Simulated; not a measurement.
## KAlH4: what a change does to the field gradients

Base: a computed structure from the Materials Project (it need not be an observed phase), its atoms then relaxed with PBE in this cell.

```
K Al H
1.0
     8.76807    0.00000    0.00000
     0.00000    5.72013    0.00000
     0.00000    0.00000    7.27133
K Al H
4 4 16
Cartesian
  7.2267 4.2901 6.0729
  1.5414 1.4300 1.1984
  5.9254 1.4300 2.4373
  2.8426 4.2901 4.8341
  5.0000 1.4300 5.9666
  3.7681 4.2901 1.3048
  8.1521 4.2901 2.3309
  0.6160 1.4300 4.9404
  8.0679 5.6052 1.3644
  0.7002 2.7451 5.9069
  5.0842 0.1150 5.0001
  3.6838 2.9750 2.2712
  0.7002 0.1150 5.9069
  8.0679 2.9750 1.3644
  3.6838 5.6052 2.2712
  5.0842 2.7451 5.0001
  6.2940 1.4300 6.9583
  2.4741 4.2901 0.3130
  6.8581 4.2901 3.3227
  1.9099 1.4300 3.9486
  0.7887 4.2901 3.1508
  7.9794 1.4300 4.1206
  3.5953 1.4300 6.7864
  5.1727 4.2901 0.4849
```

Atom numbers follow the list; atoms alike are taken as one site, whose name carries the number of the first.

Computed with an electronic-structure code: DFT, PBE, plane waves and PAW, scalar-relativistic, 420 eV cutoff, Γ-centred 3×5×4 k-points, Fermi–Dirac smearing 0.02 eV.

Gradients in 10²¹ V/m²:

```tsv
site	atoms	V_zz base	η base	V_zz variant	η variant
K	1, 2, 3, 4	-0.60	0.64	0.59	0.69
Al	5, 6, 7, 8	-0.38	0.66	-0.47	0.52
H9	9, 10, 11, 12, 13, …	0.85	0.04	0.83	0.03
H17	17, 18, 19, 20	0.87	0.03	0.87	0.03
H21	21, 22, 23, 24	0.99	0.00	0.98	0.00
```

Task: Which change was made?
A. volume scaled by 1.06, ions relaxed
B. atom 10 (H) moved by 0.05 Å along (-0.048, 0.012, 0.008) Å
C. x stretched by 3 %, ions relaxed
D. volume scaled by 0.99, ions relaxed

Result: C. The largest change of V_zz along a kept axis is on Al, from -0.38 to -0.47. The whole tensor moves most on K, by 0.22 along its most changed direction. In per cent, |V_zz| changes by -2 to 0 on H (all sites that start above 0.5, bar those whose gradient vanishes or changes sign or whose main axis turns by over 40°). On K the largest principal value lies along another axis in the second run, so the two V_zz can't be compared directly.

Cost: 5 timed runs behind this (inputs of 24 atoms) took 48 s to 2 min of wall time each (median 88 s), on one thread of Arm Neoverse V1. Launch command: `dft run input.yaml --threads 1 --pin off --max-ram 3072MiB --backend cpu --events-out ev --progress --plain --runs-dir out`. The hosts were shared, and the program was a development build.
